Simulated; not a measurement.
A plane-wave DFT run (scalar-relativistic PAW potentials unless the input names others): input and command.

```yaml
crystal:
  lattice:
    - [4.2624573109, 0.0, 0.0]
    - [0.0, 4.2624573109, 0.0]
    - [0.0, 0.0, 4.1442145106]
  atoms:
    - { symbol: Ti, position: [0.5, 0.5, 0.0] }
    - { symbol: Ti, position: [0.5, 0.0, 0.5] }
    - { symbol: Ti, position: [0.0, 0.5, 0.5] }
    - { symbol: Al, position: [0.0, 0.0, 0.0] }
    - { symbol: C, position: [0.5, 0.5, 0.5] }
basis:
  ecutwfc: 420
kpoints:
  mp_grid: { grid: [8, 7, 9] }
hamiltonian:
  xc: pbe
scf:
  occupations: { method: gaussian, width: 0.1 }
  max_iter: 100
output:
  forces: true
  eigenvalues: true
  stress: true
```

```bash
dft run input.yaml --threads 1 --pin off --max-ram 2560MiB --backend cpu --events-out ev --progress --plain --runs-dir out
```

Abridged log:
```
Warning: crystal.symmetry: narrowed to the stabiliser of the k-point mesh — unitary ops 16 → 8; excluded 8 operations that carry a point of the 8×7×9 mesh (shift [0, 0, 0]) off the mesh (the run samples exactly the mesh kpoints.mp_grid names, as under crystal.symmetry.detect: false, and its converged state has the mesh's symmetry, not the crystal's; ε∞, the Born charges and the force constants of a linear response (`dielectric:` by the response, `phonons.method: dfpt`) are averaged over those of the crystal's operations that the state keeps within a tolerance, where `mesh_tensors`, `unaveraged ...
Basis set: ecut = 420 eV, 1437 PW (Γ), exchange–correlation on 60×60×60 points (8 copies of the dense FFT grid, shifted against one another)
Bands: 27, of which v1, the nominal top of the filled ones, is band 22 counted from 1 (21 counted from 0)
Symmetry: 8 space group operations
k-points: 100 of 504
SCF iter   1: F=—  HF=-8290.421684 eV  |F-HF|=—  |Δ(HF+E_count)|=         —  Δρ=6.05e-3  dr2=4.16e-2  ethr=1.77e-3  ⟨swp⟩=4.7  Hψ=11184  notcnv=0
SCF iter   2: F=—  HF=-8290.413358 eV  |F-HF|=—  |Δ(HF+E_count)|=   8.33e-3  Δρ=2.13e-3  dr2=5.52e-3  ethr=9.67e-5  ⟨swp⟩=2.0  Hψ=3852  notcnv=0  defer=1
SCF iter   3: F=—  HF=-8290.412267 eV  |F-HF|=—  |Δ(HF+E_count)|=   1.09e-3  Δρ=7.30e-4  dr2=6.72e-4  ethr=1.28e-5  ⟨swp⟩=2.0  Hψ=3070  notcnv=0  defer=1
SCF iter   4: F=—  HF=-8290.412123 eV  |F-HF|=—  |Δ(HF+E_count)|=   1.44e-4  Δρ=2.29e-4  dr2=6.18e-5  ethr=1.56e-6  ⟨swp⟩=2.0  Hψ=3278  notcnv=0  defer=1
SCF iter   5: F=—  HF=-8290.411946 eV  |F-HF|=—  |Δ(HF+E_count)|=   1.77e-4  Δρ=4.91e-5  dr2=1.45e-6  ethr=1.44e-7  ⟨swp⟩=2.0  Hψ=3507  notcnv=0  defer=1
SCF iter   6: F=-8290.411946 eV  HF=-8290.411946 eV  |F-HF|=2.99e-8  |Δ(HF+E_count)|=   2.58e-8  Δρ=9.04e-6  dr2=6.33e-8  ethr=2.33e-10  ⟨swp⟩=5.5  Hψ=11417  notcnv=0
SCF 1 converged in 6 iterations: F = -8290.411946 eV  dr2 = 6.33e-8
SCF converged after 6 iterations
Free energy (F): -8290.411946 eV
Harris-Foulkes:  -8290.411946 eV  (|F-HF|=2.99e-8)
Internal energy: -8290.396284 eV  (E = F + TS)
E sigma→0 (E₀):  -8290.404115 eV
Entropy (-TS):   -0.015662 eV (-3.132 meV/atom)
Fermi energy:    11.850625 eV
--- Forces (eV/Å), atoms counted from 1 ---
  atom   1  Ti     0.00000000     0.00000000     0.00000000
  atom   2  Ti     0.00000000     0.00000000     0.00000000
  atom   3  Ti     0.00000000     0.00000000     0.00000000
  atom   4  Al     0.00000000     0.00000000     0.00000000
  atom   5  C      0.00000000     0.00000000     0.00000000
--- Stress (GPa, compression-positive) ---
       -6.544125       0.000000       0.000000
        0.000000      -6.461780       0.000000
        0.000000       0.000000      -0.031794
  P = ⅓ Tr σ = -4.3459 GPa (-43.459 kbar)
```

One setting here is unusual or wrong in general: a mesh that breaks the symmetry (kpoints.mp_grid.grid: [8, 8, 8] → [8, 7, 9]). For this cell it did little harm to the result: the run converged in 6 SCF iterations with an energy at zero smearing 0.31 meV/atom below the reference's, pressure -4.35 GPa, largest force 0.000 eV/Å, no gap on the mesh. The program drops the symmetry operations that the mesh breaks, which leaves more k-points to solve, 100 here. The stress tensor, though, breaks the crystal's symmetry by up to 0.04 GPa, which comes from the mesh. A reference run on usual settings, whose relaxation ended at this geometry, converged, and the end of its own relaxation has pressure -4.34 GPa, largest force 0.000 eV/Å, no gap on the mesh (its cell was held, or driven to that pressure on purpose).

The run took 9.4 s on 1 thread of Arm Neoverse V2, on a shared host, peak memory 0.43 GiB.